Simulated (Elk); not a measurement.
Crystal: HgS.

```
CELL_PARAMETERS angstrom
0.00000 2.92585 2.92585
2.92585 0.00000 2.92585
2.92585 2.92585 0.00000
ATOMIC_POSITIONS crystal
Hg 0.00000 0.00000 0.00000
S 0.75000 0.75000 0.75000
```

Measurements of this composition are mostly on another form, of space group No. 152.

Base run:

- Program: Elk 11.2.3 (patched build)
- Functional: TB-mBJ
- Potentials or basis: APW+lo
- rgkmax: 8
- k mesh: 8 × 8 × 8
- Occupations: fermi-dirac, width 0.05 eV
- Spin: spin-orbit coupling, no magnetisation

Its results: band gap on the k mesh 0.63 eV, direct.

Q: The run is repeated on the same cell with these changes: spin from spin-orbit coupling, no magnetisation to no spin polarisation; tasks from [0, 21, 33, 43, 53] to [0, 21]. What comes out?

A: Band gap on the k mesh 0.76 eV, direct.

Caveats: this is a model potential without an energy functional, so only levels have meaning; some core charge leaks from the spheres; spin-orbit coupling enters by a second variation, which tends to give splittings of heavy p shells too low and no reliable volumes (some runs); spin-orbit coupling is left out, which moves the levels of the heavy elements (some runs).

Wall time of the runs with 2 atoms in the input: TB-mBJ band structure, 2.7 min; TB-mBJ band structure with spin-orbit coupling, 12 min. They ran on 4 threads of Intel Xeon Platinum 8488C (Sapphire Rapids). Launch command: `OMP_NUM_THREADS=4 elk`. Each time covers all that its run computed. The hosts were shared with other jobs, which can slow a run.
